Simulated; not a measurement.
# SrSi (Immm)

All numbers below come from DFT PBE, scalar-relativistic, plane waves, PAW.

Plane waves to 420 eV, a k mesh through Γ of 8×8×8 on the computed 20-atom cell and Gaussian smearing (0.10 eV); no spin polarisation.

The structure is relaxed at this level of theory with its symmetry kept. Whether it is the stable form of this composition wasn't checked.

```
CELL_PARAMETERS angstrom
-2.40413 6.46102 9.03073
2.40413 -6.46102 9.03073
2.40413 6.46102 -9.03073
ATOMIC_POSITIONS crystal
Sr 0.64608 0.81194 0.83413
Sr 0.02219 0.18806 0.83413
Sr 0.35392 0.18806 0.16587
Sr 0.70752 0.00000 0.70752
Sr 0.97781 0.81194 0.16587
Sr 0.00000 0.00000 0.00000
Sr 0.32988 0.82988 0.50000
Sr 0.29248 0.00000 0.29248
Sr 0.50000 0.50000 0.00000
Sr 0.67012 0.17012 0.50000
Si 0.55019 0.37090 0.17929
Si 0.22352 0.56793 0.65559
Si 0.91234 0.56793 0.34441
Si 0.14259 0.64259 0.50000
Si 0.80839 0.62910 0.17929
Si 0.08766 0.43207 0.65559
Si 0.19161 0.37090 0.82071
Si 0.44981 0.62910 0.82071
Si 0.85741 0.35741 0.50000
Si 0.77648 0.43207 0.34441
```

```
Space group                                                       : Immm (No. 71)
Volume per atom                                                   : 189.3 bohr³
Formation energy from the elements' standard states (uncorrected) : -0.423 eV/atom
Kohn–Sham band gap                                                : none (metal)
Density of states at the Fermi level                              : 7.12 states/eV per cell
```

Cost: 1 run of about 77 core-minutes, on Arm Neoverse N1 (shared hosts).